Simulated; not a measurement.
The system is CdSe (Cadmoselite).

```
Cd Se
1.0
     4.24188    0.00000    0.00000
    -2.12094    3.67358    0.00000
     0.00000    0.00000    6.92512
Cd Se
2 2
Direct
  0.66667 0.33333 0.50000
  0.33333 0.66667 0.00000
  0.66667 0.33333 0.88500
  0.33333 0.66667 0.38500
```

The cell isn't the ideal one: volume scaled by 0.96.

| Item | Value |
| --- | --- |
| Program | unnamed code |
| Task | relaxation of cell and atoms |
| Functional | r2SCAN |
| Potentials or basis | all-electron LAPW, scalar-relativistic |
| Basis error allowed | 0.001 eV/atom |
| k mesh | 7 × 7 × 4 |
| Occupations | fermi-dirac, width 0.15 eV |
| Spin | collinear spin, random start |
| Starting moments | [0.485, 0.515, 0.0, 0.0] μB |
| Fixed moment | 1 μB |

At the start: volume 26.98 Å³/atom.

**Question.** How do energy, volume and symmetry change on relaxing?

**Answer.** Over 10 steps the energy falls by 67.0 meV/atom and the volume is 29.88 Å³/atom (+10.7 %); space group P6_3mc (No. 186, to 0.05 Å).

The path:
```tsv
step	energy change (eV)	largest force (eV/Å)	volume (Å³)
1	0.0000	0.3361	107.91
2	-0.2454	0.0734	123.59
3	-0.2526	0.0415	121.65
4	-0.2540	0.0147	121.27
5	-0.2573	0.0989	120.22
6	-0.2624	0.0864	119.66
7	-0.2671	0.0141	119.91
8	-0.2676	0.0060	119.65
9	-0.2677	0.0018	119.51
10	-0.2680	0.0018	119.51
```

Final structure:
```xyz
4
Lattice="4.2573 0.0000 0.0000 -2.1287 3.6870 0.0000 0.0000 0.0000 7.6139" Properties=species:S:1:pos:R:3 pbc="T T T"
Cd    2.1287    1.2290    3.9283
Cd    0.0000    2.4580    0.1214
Se    2.1287    1.2290    6.6169
Se    0.0000    2.4580    2.8100
```

Caveat: the total moment is fixed, so each spin has its own Fermi level.

The r2SCAN cell relaxation behind this (4 atoms in its input) took 7.9 min on 2 threads of Intel Xeon 6975P-C (Granite Rapids), with a peak memory of 1.1 GiB. The command was `dft run input.yaml --threads 2 --pin off --max-ram 6144MiB --backend cpu --events-out ev --progress --plain --runs-dir out`. The host was shared with other jobs. The program was a development build.
